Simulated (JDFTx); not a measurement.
Li2Se:

```
Se Li
1.0
     0.00000    3.00250    3.00250
     3.00250    0.00000    3.00250
     3.00250    3.00250    0.00000
Se Li
1 2
Direct
  0.00000 0.00000 0.00000
  0.75000 0.75000 0.75000
  0.25000 0.25000 0.25000
```

```yaml
Program: JDFTx 1.7.0 (patched build)
Task: single point
Functional: PBEsol
Potentials_or_basis: PseudoDojo-SR-PBEsol-0.4.1-standard with smoothed tails
Cutoff: 1170 eV
Density_cutoff: 9361 eV
k_mesh: 8 × 8 × 8
Occupations: fermi-dirac, width 0.05 eV
Spin: no spin polarisation
```

On this cell: pressure -1.0 GPa; largest force zero by symmetry; band gap on the k mesh 2.84 eV, indirect (least direct gap 3.23 eV).

The same run follows on a disturbed copy (atoms moved at random, drawn with an rms of 0.05 Å):

```
CELL_PARAMETERS angstrom
0.00000 3.00250 3.00250
3.00250 0.00000 3.00250
3.00250 3.00250 0.00000
ATOMIC_POSITIONS crystal
Se 0.99757 0.99080 0.00374
Li 0.75222 0.75467 0.74806
Li 0.25245 0.24241 0.26134
```

Question: What does the disturbed cell give?

Answer: The energy moves by +1.9 meV/atom; pressure -1.0 GPa; largest force 0.150 eV/Å; band gap on the k mesh 2.80 eV, indirect (least direct gap 3.20 eV).

Forces on the atoms (eV/Å):
```
Se   0.079  0.059  0.114
Li  -0.037  0.024 -0.112
Li  -0.042 -0.084 -0.002
```

Stress tensor (GPa, compression positive):
```
-0.96  0.13 -0.10
 0.13 -0.95  0.01
-0.10  0.01 -0.97
```

A k mesh can miss the band edges.

Timing: of two timed runs behind this (PBEsol single point; inputs of 3 atoms), the shorter needed 41 s of wall time and the longer 5.3 min, on one thread of AMD EPYC 9R45 (Zen 5). Launch command: `jdftx -c 1 -i Li2Se.in -o Li2Se.out`. The hosts were shared, so the times are rough.
